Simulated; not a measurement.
# Polymorphs of TlNiF₃

These are results of DFT PBE, scalar-relativistic, plane waves, PAW, not measurements. All cells share a 420 eV cutoff and Γ-centred k meshes spaced at most 0.3 Å⁻¹ (0.19 for metals, 2π included).

These are static lattice energies at zero pressure. Only the structures computed here compete, so a lower one can exist. Spin–orbit coupling is left out. Compounds of this kind are mostly antiferromagnets with correlated d electrons. The runs began with parallel moments and used no Hubbard U, so such a phase can lie too high, and one that is known to be stable (NiO, say) can come out unstable. Magnetic atoms first started from parallel or listed moments, and other orders weren't tried. The functional can misorder magnetic and non-magnetic phases.

| # | started from | space group | atoms | V (Å³/atom) | ΔE (meV/atom) | gap on mesh (eV) | net m per atom / largest site m (μB) |
| --- | --- | --- | --- | --- | --- | --- | --- |
| 1 | hexagonal perovskite (2H) type | P6_3/mmc (No. 194) | 10 | 16.8 | 0 | 1.39 | 0.40 / 1.63 |
| 2 | database cell | Pm-3m (No. 221) | 5 | 14.4 | 21 | 0.70 | 0.40 / 1.70 |

The lowest structure: Space group P6_3/mmc (No. 194), hexagonal, a = 6.049 Å, c = 5.303 Å. Tl has 6 F at 3.03 Å and 6 F at 3.29 Å (next Ni at 3.74 Å); around Ni lie 6 F at 2.03 Å and 2 Ni at 2.65 Å; F is coordinated by 2 Ni at 2.03 Å. Its energy against the elements is -1.721 eV/atom. Energies over the elements count from the lowest elemental structures computed at the same level (F₂ as a molecule), with no empirical corrections.

Space group P6_3/mmc (No. 194). a = 6.049 Å, b = 6.049 Å, c = 5.303 Å, α = 90.00°, β = 90.00°, γ = 120.00°
```json
{"atom": "Tl", "site": "2d", "symmetry": "-6m2", "x": "0.3333", "y": "0.6667", "z": "0.7500"}
{"atom": "Ni", "site": "2a", "symmetry": "-3m.", "x": "0.0000", "y": "0.0000", "z": "0.5000"}
{"atom": "F", "site": "6h", "symmetry": "mm2", "x": "0.1473", "y": "0.2946", "z": "0.2500"}
```

The second: Space group Pm-3m (No. 221), cubic, a = 4.160 Å. Around Tl lie 12 F at 2.94 Å; around Ni lie 6 F at 2.08 Å; around F lie 2 Ni at 2.08 Å.

(1) At what pressure would number 2, the only denser structure, take over if both were incompressible?

## Answers

(1) ΔE/ΔV is 21 meV/atom over 16.80 − 14.39 Å³/atom, about 1.4 GPa. This crude estimate ignores compression.

Time and hardware: 9 of the runs behind this took 3.8 s to 5 min of wall time each (median 25 s), on 1 to 2 threads of various Arm Neoverse and Intel Xeon processors (where recorded). Of these: PBE relaxation (2 atoms), 25 s on one thread; PBE cell relaxation (5 runs), 4.9 s to 5 min each on 1 to 2 threads. Launch command of the longest: `dft run input.yaml --threads 1 --pin off --max-ram 2560MiB --backend cpu --events-out ev --progress --plain --runs-dir out`. Each time covers all that its run computed. Some hosts were shared with other jobs. The program was a development build.
